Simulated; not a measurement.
The system is RbHO.

```
Rb O H
1.0
     4.17236    0.00000    0.00000
     0.00000    4.15620    0.00000
    -1.45568    0.00000    5.77173
Rb O H
2 2 2
Cartesian
  2.4131 3.1172 4.1078
  0.3036 1.0391 1.6639
  2.4645 3.1172 1.3281
  0.2522 1.0391 4.4436
  2.0656 3.1172 0.4482
  0.6511 1.0391 5.3235
```

The cell comes from a database or a generator and needn't be the stable form of this composition.

| Quantity | Value |
| --- | --- |
| Program | unnamed code |
| Task | single point |
| Functional | PBE |
| Potentials or basis | built-in PAW |
| Cutoff | 420 eV (not typed: the program's choice for these potentials) |
| k mesh | 7 × 7 × 5 |
| Occupations | fermi-dirac, width 0.05 eV |
| Spin | no spin polarisation |

On this cell: pressure 1.6 GPa; largest force 0.248 eV/Å; band gap on the k mesh 3.32 eV, indirect (least direct gap 3.37 eV).

The same run follows on a disturbed copy (atoms moved at random, drawn with an rms of 0.05 Å):

```xyz
6
Lattice="4.1724 0.0000 0.0000 0.0000 4.1562 0.0000 -1.4557 0.0000 5.7717" Properties=species:S:1:pos:R:3 pbc="T T T"
Rb    2.3917    3.1482    4.0571
Rb    0.2843    1.0143    1.7160
O     2.4579    3.1619    1.3931
O     0.2609    1.0207    4.4215
H     2.0569    3.0939    0.4496
H     0.6846    1.0752    5.3020
```

Q: What does the disturbed cell give?

A: The energy moves by +15.3 meV/atom; pressure 0.5 GPa; largest force 2.359 eV/Å; band gap on the k mesh 3.25 eV, indirect (least direct gap 3.33 eV).

Forces in eV/Å, atoms in the order of the input:
```
Rb   0.055 -0.055  0.239
Rb   0.037  0.081 -0.208
O   -0.888 -0.249 -2.171
O    0.155  0.105  0.409
H    0.874  0.186  2.038
H   -0.233 -0.069 -0.308
```

Stress tensor (GPa, compression positive):
```
 0.81 -0.06 -1.66
-0.06  1.53 -0.43
-1.66 -0.43 -0.97
```

Caveats: odd divisions of the mesh miss points on the zone boundary, where band edges often lie, so the gap on the mesh can be too wide.

A k mesh can miss the band edges.

Timing: of two timed runs behind this (PBE single point; inputs of 6 atoms), the shorter took 4.3 s of wall time and the longer 15 s, on 2 threads of Arm Neoverse V1. Launch command: `dft run input.yaml --threads 2 --pin off --max-ram 5120MiB --backend cpu --events-out ev --progress --plain --runs-dir out`. The hosts were shared, so the times are rough. The program was a development build.
